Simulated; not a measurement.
# Bands of VSe

```
V Se
1.0
     3.58200    0.00000    0.00000
    -1.79100    3.10210    0.00000
     0.00000    0.00000    5.99200
V Se
2 2
Direct
  0.00000 0.00000 0.00000
  0.00000 0.00000 0.50000
  0.33333 0.66667 0.25000
  0.66667 0.33333 0.75000
```

Atoms are numbered in the order listed.

The cell comes from COD entry 1538290, which wasn't checked; take it as a given geometry. It is an old determination, and later ones may differ.

Other magnetic orders may lie lower; this is the state that the run reached.

The calculation used an electronic-structure code, DFT, PBE, all-electron LAPW, scalar-relativistic.

Settings: a Γ-centred 11×11×6 k mesh, Fermi–Dirac smearing of 0.08 eV, basis error target 1 meV/atom, spin-polarised from start moments V1 1.5, V2 1.5 μB, ending with a cell moment of 4.08 μB.

Points in fractions of the reciprocal vectors of this cell: Γ (0, 0, 0), M (0.5, 0, 0), K (0.333, 0.333, 0), A (0, 0, 0.5), L (0.5, 0, 0.5), H (0.333, 0.333, 0.5). The path joins them by straight lines in the order Γ–M–K–Γ–A–L–H–A–L; legs that retrace an earlier one aren't tabulated. Energies are in eV from the Fermi level.

Task: Metal or insulator at this level of theory?

Result: No gap opens: metallic or semimetallic.

Task: Tabulate bands 36 to 43 of the spin-up channel, counted from the lowest band of the run, along the path.

Result: 
```csv
k (1/Å),point,band 36,band 37,band 38,band 39,band 40,band 41,band 42,band 43
0.00,Γ,-1.66,-1.66,-1.33,-1.33,-0.09,-0.09,1.32,3.02
0.25,,-1.19,-1.08,-0.79,-0.78,-0.12,0.37,1.29,2.18
0.51,,-0.81,-0.81,-0.69,-0.32,-0.17,1.10,1.37,1.61
0.76,,-1.00,-0.35,-0.33,-0.28,-0.22,0.76,1.05,2.38
1.01,M,-1.11,-0.39,-0.26,-0.13,-0.12,0.50,1.15,2.46
1.16,,-1.08,-0.41,-0.28,-0.16,-0.05,0.48,1.20,2.38
1.31,,-0.97,-0.48,-0.38,-0.27,0.19,0.40,1.33,1.79
1.45,,-0.83,-0.55,-0.53,-0.45,0.28,0.57,1.42,1.48
1.60,K,-0.68,-0.68,-0.59,-0.59,0.22,1.06,1.06,1.42
1.89,,-0.85,-0.51,-0.48,-0.27,0.09,0.66,1.27,1.70
2.18,,-0.82,-0.63,-0.43,-0.36,-0.26,1.10,1.59,1.86
2.47,,-1.14,-0.93,-0.76,-0.73,-0.13,0.54,1.28,2.18
2.77,Γ,-1.66,-1.66,-1.33,-1.33,-0.09,-0.09,1.32,3.02
2.90,,-1.62,-1.62,-0.97,-0.97,0.00,0.00,1.07,3.10
3.03,,-1.52,-1.47,-0.83,-0.83,0.43,0.43,0.55,2.80
3.16,,-1.35,-1.08,-0.96,-0.96,-0.04,1.07,1.07,2.34
3.29,A,-1.16,-1.16,-1.16,-0.60,-0.60,1.74,1.74,1.74
3.54,,-1.30,-1.11,-1.11,-0.27,-0.27,1.26,1.26,1.74
3.80,,-1.63,-0.90,-0.90,0.11,0.11,1.05,1.05,1.62
4.05,,-1.79,-0.52,-0.52,0.10,0.10,1.31,1.31,1.61
4.30,L,-1.79,-0.26,-0.26,0.10,0.10,1.07,1.07,2.03
4.45,,-1.70,-0.25,-0.25,0.04,0.04,0.90,0.90,2.28
4.60,,-1.51,-0.23,-0.23,-0.08,-0.08,0.70,0.70,2.59
4.74,,-1.35,-0.32,-0.32,0.00,0.00,0.53,0.53,2.80
4.89,H,-1.29,-0.39,-0.39,0.12,0.12,0.42,0.42,2.89
5.18,,-1.43,-0.45,-0.45,-0.04,-0.04,0.68,0.68,2.40
5.47,,-1.49,-0.97,-0.97,0.22,0.22,0.76,0.76,1.82
5.77,,-1.30,-1.15,-1.15,-0.18,-0.18,1.15,1.15,1.75
6.06,A,-1.16,-1.16,-1.16,-0.60,-0.60,1.74,1.74,1.74
```

Timing: the run behind this (4 atoms in its input) took 74 s of wall time on one thread (processor not recorded). The program was a development build.
